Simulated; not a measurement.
The system is Zr.

```
CELL_PARAMETERS angstrom
-1.81000 1.81000 1.81000
1.81000 -1.81000 1.81000
1.81000 1.81000 -1.81000
ATOMIC_POSITIONS crystal
Zr 0.00000 0.00000 0.00000
```

This isn't the form of Zr at room conditions, which is hcp.

Program: an electronic-structure code. Alike in all runs: cell as given. Hardware: 1 thread of Arm Neoverse V2, with other jobs on the host.

Q: Order these runs on this cell by their wall time, lowest first.
A. task band structure; level PBEsol; potentials or basis built-in PAW; spin off; k mesh 10 × 10 × 10; cutoff (eV) 420; smearing fermi-dirac 0.05 eV; points for each segment of the path 14
B. task density of states; level PBEsol; potentials or basis PseudoDojo stringent (PBEsol files); spin SOC, no magnetisation; k mesh 10 × 10 × 10; cutoff (eV) 898; smearing fermi-dirac 0.025 eV
C. task band structure; level LDA; potentials or basis JTH PAW LDA; spin collinear, program default start; k mesh 10 × 10 × 10; cutoff (eV) 990; smearing cold 0.15 eV; points for each segment of the path 14
D. task electric field gradients; level r2SCANh+D3(BJ); potentials or basis built-in PAW; spin collinear, ferromagnetic start; k mesh 7 × 7 × 7; cutoff (eV) 500; smearing fermi-dirac 0.1 eV

A: A (0.87 s), C (6.4 s), B (19 s), D (68 s).

Caveats: the magnetic or orbital state may not be the lowest (some runs).

Not every run made on this cell is shown here.
